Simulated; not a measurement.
EuFe2As2:

```xyz
5
Lattice="0.0000 2.7773 6.0295 2.7492 0.0000 6.0295 2.7492 2.7773 0.0000" Properties=species:S:1:pos:R:3 pbc="T T T"
Eu    0.0000    0.0000    0.0000
As    2.7492    2.7773    7.6792
As    2.7492    2.7773    4.3798
Fe    1.3746    1.3886    3.0147
Fe    4.1237    4.1659    9.0442
```

Base run:

```yaml
Program: an electronic-structure code
Functional: PBEsol
Potentials_or_basis: built-in PAW
Cutoff: "420 eV (not typed: the program's choice for these potentials)"
k_mesh: 7 × 7 × 7
Occupations: fermi-dirac, width 0.05 eV
Spin: collinear spin, ferromagnetic start
Starting_moments: "[7.0, 0.0, 0.0, 3.0, 3.0] μB"
```

Its results: band gap on the k mesh none (metal or under the smearing width); pressure -10.9 GPa; net moment 8.30 μB per cell; site moments Eu +6.76; As -0.05; Fe +0.70 μB; largest force 1.046 eV/Å.

Problem. The run is repeated on the same cell with these changes: functional from PBEsol to RPBE. What comes out?

Solution. Band gap on the k mesh none (metal or under the smearing width); pressure 2.2 GPa; net moment 11.16 μB per cell; site moments Eu +6.78; As -0.06; Fe +2.08 μB; largest force 0.712 eV/Å.

RPBE binds less tightly than PBEsol, so the same cell stands under more pressure.

Caveats: spin-orbit coupling is left out, which moves the levels of the heavy elements; without U or exact exchange the f levels are misplaced, which can close gaps and shift moments and volumes; only a ferromagnetic start was run, and an antiferromagnetic order may lie lower in energy; the PAW data sets come from PBE, with cores solved anew for the run's functional, which leaves a small shift of forces and pressure; forces of over 1 eV/Å show positions far from the minimum, so gaps and moduli don't describe the material at rest (some runs).

Wall time of the runs with 5 atoms in the input: RPBE band structure, 32 s on 2 threads of AMD EPYC 9R45 (Zen 5); PBEsol band structure, 2.6 min on 2 threads of Intel Xeon Platinum 8175M (Skylake/Cascade Lake). Launch command: `dft run input.yaml --threads 2 --pin off --max-ram 5632MiB --backend cpu --events-out ev --progress --plain --runs-dir out`. The times give a sense of scale, and aren't a controlled comparison. The hosts were shared, so the times are rough. The program was a development build.
